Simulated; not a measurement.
CuO:

```xyz
4
Lattice="0.1896 -2.1723 -2.0431 -2.0197 0.1063 -1.9598 2.3832 2.2858 -4.3894" Properties=species:S:1:pos:R:3 pbc="T T T"
Cu    0.1715    0.1749   -4.1029
Cu   -1.7484   -1.9559   -4.0297
O     0.4097    0.0276   -6.3425
O     0.1667    0.0172   -2.1166
```

The cell comes from a database or a generator and needn't be the stable form of this composition.

Base run:

| Quantity | Value |
| --- | --- |
| Program | unnamed code |
| Functional | PBE |
| Potentials or basis | built-in PAW |
| Cutoff | 420 eV (not typed: the program's choice for these potentials) |
| k mesh | 10 × 10 × 5 |
| Occupations | fermi-dirac, width 0.05 eV |
| Spin | no spin polarisation |
| Hubbard terms | Cu d U = 5.3 eV |

Its results: band gap on the k mesh none (metal or under the smearing width); pressure -0.5 GPa; largest force 1.643 eV/Å.

Problem. The run is repeated on the same cell with these changes: functional from PBE to PBEsol; hubbard terms from Cu d U = 5.3 eV to Cu d U = 4.5 eV. What comes out?

Solution. Band gap on the k mesh none (metal or under the smearing width); pressure -9.5 GPa; largest force 1.535 eV/Å.

Several settings changed at once, so the effect can't be laid on one alone.

Caveats: the run has no spin polarisation; U without spin polarisation on a metal has little footing; forces of over 1 eV/Å show positions far from the minimum, so gaps and moduli don't describe the material at rest; the PAW data sets come from PBE, with cores solved anew for the run's functional, which leaves a small shift of forces and pressure (some runs).

Wall-clock times with 4 atoms in the input: PBEsol+U band structure, 35 s; PBE+U band structure, 38 s. They ran on 2 threads of Arm Neoverse V1. Launch command: `dft run input.yaml --threads 2 --pin off --max-ram 5632MiB --backend cpu --events-out ev --progress --plain --runs-dir out`. This isn't a like-for-like benchmark. The hosts were shared with other jobs. The program was a development build.
